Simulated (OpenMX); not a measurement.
Runs of OpenMX 3.8.5 on CdTe. It takes space group F-43m (No. 216, cubic). The conventional cell has a = 6.410 Å, b = 6.410 Å, c = 6.410 Å, α = 90.00°, β = 90.00°, γ = 90.00°. Te (site symmetry -43m) is surrounded by 4 Cd at 2.78 Å. Around Cd (site symmetry -43m) lie 4 Te at 2.78 Å. 

```tsv
task	level	potentials or basis	spin	cell	k mesh	SCF threshold	k mesh for the DOS	gap on the mesh (eV)	pressure (GPa)	moment (μB)
density of states	LDA	OpenMX 2013 LDA set, Te7.0-s3p2d2f1, Cd7.0-s3p2d2, grid cutoff 500 Ry	collinear, random start	as given	7 × 7 × 7	1e-08 Ha	9 × 9 × 9	0.96	0.8	0.00
band structure	PBE	OpenMX 2013 PBE set, Te7.0-s3p2d2, Cd7.0-s3p2d1, grid cutoff 500 Ry	non-collinear, ferromagnetic start, SOC	cell strained at random at fixed volume	7 × 7 × 7	1e-07 Ha	-	0.85	-	0.00
density of states	PBE	OpenMX 2013 PBE set, Te7.0-s3p2d2, Cd7.0-s3p2d1, grid cutoff 500 Ry	collinear, ferromagnetic start	as given	7 × 7 × 7	1e-08 Ha	9 × 9 × 9	(b)	(a)	0.00
atomic charges	PBE+D3	OpenMX 2013 PBE set, Te7.0-s3p2d2f1, Cd7.0-s3p2d2, grid cutoff 500 Ry	non-collinear, ferromagnetic start, SOC	as given	5 × 5 × 5	1e-07 Ha	-	0.93	-	0.00
```

Alike in all rows: smearing fermi-dirac 0.05 eV.

**Question.** Fill in the values left out.

**Answer.** (a) 5.6; (b) 1.18.

Caveats: the basis of atomic orbitals isn't converged, which shifts pressures, moduli and gaps; spin-orbit coupling is left out, which moves the levels of the heavy elements (some runs); total energies with and without spin-orbit coupling shouldn't be compared in this program (some runs).

A k mesh can miss the band edges, and rows without SOC leave out spin-orbit coupling on Cd, Te.

Run times: 4 timed runs behind this (inputs of 2 atoms) took 56 s to 4.8 min of wall time each, on one thread of Arm Neoverse V2. Among them: PBE band structure with spin-orbit coupling, 1.9 min. Launch command of the longest: `openmx CdTe.dat -nt 1 > CdTe.std`. The hosts were shared with other jobs, which can slow a run.
